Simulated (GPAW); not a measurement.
SiC (Moissanite):

```xyz
4
Lattice="3.0760 0.0000 0.0000 -1.5380 2.6639 0.0000 0.0000 0.0000 5.0480" Properties=species:S:1:pos:R:3 pbc="T T T"
Si    1.5380    0.8880    2.5240
Si    0.0000    1.7759    0.0000
C     1.5380    0.8880    4.4675
C     0.0000    1.7759    1.9435
```

| Property | Result |
| --- | --- |
| Program | GPAW 26.7.0 |
| Task | relaxation of cell and atoms |
| Functional | BLYP |
| Dispersion | D3(BJ) |
| Potentials or basis | PAW data sets generated in the run's folder for this functional |
| Cutoff | 800 eV |
| Basis | pw |
| k mesh | 7 × 7 × 4 |
| Occupations | fermi-dirac, width 0.05 eV |
| Spin | no spin polarisation |

At the start: pressure -0.8 GPa; volume 10.34 Å³/atom.

**Question.** How do energy, volume and symmetry change on relaxing?

**Answer.** Over 7 steps the energy falls by 9.5 meV/atom and the volume is 10.29 Å³/atom (-0.5 %); space group P6_3mc (No. 186, to 0.05 Å).

Step by step:
```csv
step,energy change (eV),largest force (eV/Å),pressure (GPa),volume (Å³)
1,0.0000,0.7766,-0.81,41.36
2,-0.0273,0.4231,-0.89,41.34
3,-0.0376,0.0519,-0.68,41.29
4,-0.0379,0.0016,-0.60,41.27
5,-0.0380,0.0162,-0.45,41.24
6,-0.0381,0.0195,-0.06,41.17
7,-0.0381,0.0071,0.04,41.15
```

Final structure:
```
Si C
1.0
     3.07026    0.00000    0.00000
    -1.53513    2.65892    0.00000
     0.00000    0.00000    5.04063
Si C
2 2
Direct
  0.66667 0.33333 0.50463
  0.33333 0.66667 0.00463
  0.66667 0.33333 0.88037
  0.33333 0.66667 0.38037
```

Caveat: the real-space grid changes only in steps as the cell moves.

Timing: the BLYP+D3(BJ) cell relaxation behind this (4 atoms in its input) took 2.9 min of wall time on one thread of Arm Neoverse N1. The host was shared, so the time is rough.
